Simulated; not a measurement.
input.yaml for NbRh

```yaml
crystal:
  lattice:
    - [2.842, 0.0, 0.0]
    - [0.0, 2.842, 0.0]
    - [0.0, 0.0, 3.809]
  atoms:
    - { symbol: Nb, position: [0.0, 0.0, 0.0] }
    - { symbol: Rh, position: [0.5, 0.5, 0.5] }
basis:
  ecutrho_ratio: 3
kpoints:
  mp_grid: { kspacing: 0.97 }
hamiltonian:
  xc: pbe
scf:
  occupations: { method: fermi_dirac, width: 0.016 }
  self_checks: high
output:
  forces: true
  stress: true
  eigenvalues: true
```

Command:

```bash
dft run input.yaml --threads 1 --pin off --max-ram 1331MiB --backend cpu --events-out ev --progress --plain --runs-dir out
```

Output, shortened (HF is the Harris–Foulkes energy, dr2 the density residual in eV):

```text
Warning: basis.ecutrho_ratio = 3 (ecutrho = 1260 eV) is below the records' recommended 1680 eV
Pseudopotential: Nb, paw, valence charge 13, recommended cutoff 420 eV (normal)
Pseudopotential: Rh, paw, valence charge 17, recommended cutoff 420 eV (normal)
Crystal: 2 atoms, lattice volume = 30.765 Å³
Basis set: ecut = 420 eV, 617 PW (Γ), exchange–correlation on 36×36×48 points (8 copies of the dense FFT grid, shifted against one another)
Bands: 19, of which v1, the nominal top of the filled ones, is band 15 counted from 1 (14 counted from 0)
Symmetry: 16 space group operations
Space group: P4/mmm (ITA 123), of the structure as read, at distance tolerance 3.1e-5 Å
k-points: 6 of 18
Initial density: superposition of atomic densities, corrected by the library's trained network
SCF iter   1: HF=-10956.387698 eV  Δρ=3.30e-2  dr2=6.74e-1
SCF iter   2: HF=-10956.296348 eV  Δρ=1.08e-2  dr2=5.82e-2
SCF iter   3: HF=-10956.284898 eV  Δρ=2.44e-3  dr2=1.65e-3
SCF iter   4: HF=-10956.284785 eV  Δρ=8.78e-4  dr2=6.64e-5
SCF iter   5: HF=-10956.284726 eV  Δρ=3.70e-4  dr2=1.78e-5
SCF iter   6: HF=-10956.284724 eV  Δρ=8.82e-5  dr2=9.45e-7
SCF iter   7: F=-10956.284724 eV  HF=-10956.284724 eV  Δρ=8.48e-6  dr2=6.44e-9
SCF 1 converged in 7 iterations: F = -10956.284724 eV  dr2 = 6.44e-9
SCF converged after 7 iterations
Free energy (F): -10956.284724 eV
E sigma→0 (E₀):  -10956.282708 eV
Entropy (-TS):   -0.004032 eV (-2.016 meV/atom)
Fermi energy:    20.417967 eV
--- Forces (eV/Å), atoms counted from 1 ---
  atom   1  Nb    -0.00000000     0.00000000     0.00000000
  atom   2  Rh    -0.00000000     0.00000000     0.00000000
--- Stress (GPa, compression-positive) ---
        2.601706       0.000000       0.000000
        0.000000       2.601706       0.000000
        0.000000       0.000000       6.866659
  P = ⅓ Tr σ = 4.0234 GPa (40.234 kbar)
```

The inputs are trials, many of them unsound on purpose. Their numbers show the effect of the settings and aren't properties of the material.

Cost: of two timed runs behind this (PBE single point; inputs of 2 atoms), the shorter took 0.83 s of wall time and the longer 1.9 s, on one thread (processor not recorded). The program was a development build.
